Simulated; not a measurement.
## CaB2H12O10: ¹⁷O NMR of the central transition

Cell: a Materials Project structure (computed, not necessarily an observed phase), atoms as given.

Space group P2/c (No. 13); a = 8.0105, b = 6.5879, c = 8.0256 Å, β = 104.30°.

| site | Wyckoff | site symmetry | x | y | z |
| --- | --- | --- | --- | --- | --- |
| Ca | 2e | 2 | 0.0000 | 0.9699 | 0.7500 |
| B | 4g | 1 | 0.8162 | 0.2749 | 0.9320 |
| H7 | 4g | 1 | 0.3672 | 0.6665 | 0.5739 |
| H8 | 4g | 1 | 0.3781 | 0.9042 | 0.5958 |
| H12 | 4g | 1 | 0.3534 | 0.2328 | 0.4155 |
| H13 | 4g | 1 | 0.3378 | 0.1657 | 0.8029 |
| H16 | 4g | 1 | 0.7842 | 0.4766 | 0.2563 |
| H20 | 4g | 1 | 0.0825 | 0.3405 | 0.0134 |
| O31 | 4g | 1 | 0.7727 | 0.7464 | 0.5998 |
| O32 | 4g | 1 | 0.9955 | 0.7745 | 0.0342 |
| O33 | 4g | 1 | 0.4226 | 0.2106 | 0.0389 |
| O37 | 4g | 1 | 0.7742 | 0.4848 | 0.8721 |
| O39 | 4g | 1 | 0.7304 | 0.1158 | 0.8096 |

One atom of each set is listed.

Level of theory: DFT, r2SCAN, plane waves and PAW, scalar-relativistic, 500 eV cutoff, Γ-centred 3×3×3 k-points, Fermi–Dirac smearing 0.02 eV.

¹⁷O has I = 5/2 and Q = -25.58 mb (Pyykkö 2018); at 35.2 T its Larmor frequency is ν₀ = 203.3 MHz. Only the quadrupole interaction is simulated: positions count from each site's isotropic chemical shift, and J coupling is left out, as are shift anisotropy and dipolar coupling, which fast spinning averages.

**Question.** What does the ¹⁷O spectrum (fast magic-angle spinning) show for each site?

**Answer.** 

| site | first shell | C_Q (MHz) | η | P_Q (MHz) | δ_QIS (ppm) | breadth (kHz) |
| --- | --- | --- | --- | --- | --- | --- |
| O31 | 1 H at 1.00 Å, 1 B at 1.48 Å, angle 111°; also 1 H at 1.92 Å, 1 Ca at 2.42 Å | -6.52 | 0.82 | 7.22 | -7.57 | 3.48 |
| O32 | 1 H at 1.00 Å, 1 B at 1.50 Å, angle 114°; also 2 Ca at 2.41–2.63 Å | -6.58 | 0.73 | 7.14 | -7.41 | 3.45 |
| O33 | 2 H at 0.99–1.00 Å, angle 105°; also 2 H at 1.75–1.87 Å | 7.95 | 0.84 | 8.85 | -11.4 | 5.21 |
| O37 | 1 H at 0.99 Å, 1 B at 1.48 Å, angle 119°; also 2 H at 1.72–1.77 Å | -7.25 | 0.77 | 7.93 | -9.14 | 4.23 |
| O39 | 1 H at 0.99 Å, 1 B at 1.48 Å, angle 115°; also 1 H at 1.90 Å, 1 Ca at 2.52 Å | -7.19 | 0.72 | 7.79 | -8.80 | 4.10 |

δ_QIS = −(ν_Q²/30ν₀²)[I(I+1) − 3/4](1 + η²/3) × 10⁶ ppm with ν_Q = 3|C_Q|/[2I(2I−1)]; it falls as 1/B₀² in ppm, and the breadth as 1/B₀ in kHz.

The largest force is 0.6 eV/Å, so the atoms aren't at the calculated equilibrium and relaxing them would move these values.

The run took 2.4 min of wall time (2.4 min of CPU time) and 1.6 GiB at its peak, on 1 thread of Arm Neoverse V1 (aarch64; 8 cores open to the job, memory cap 2.5 GiB, no GPU), a shared host with a load of 0.6 a core.
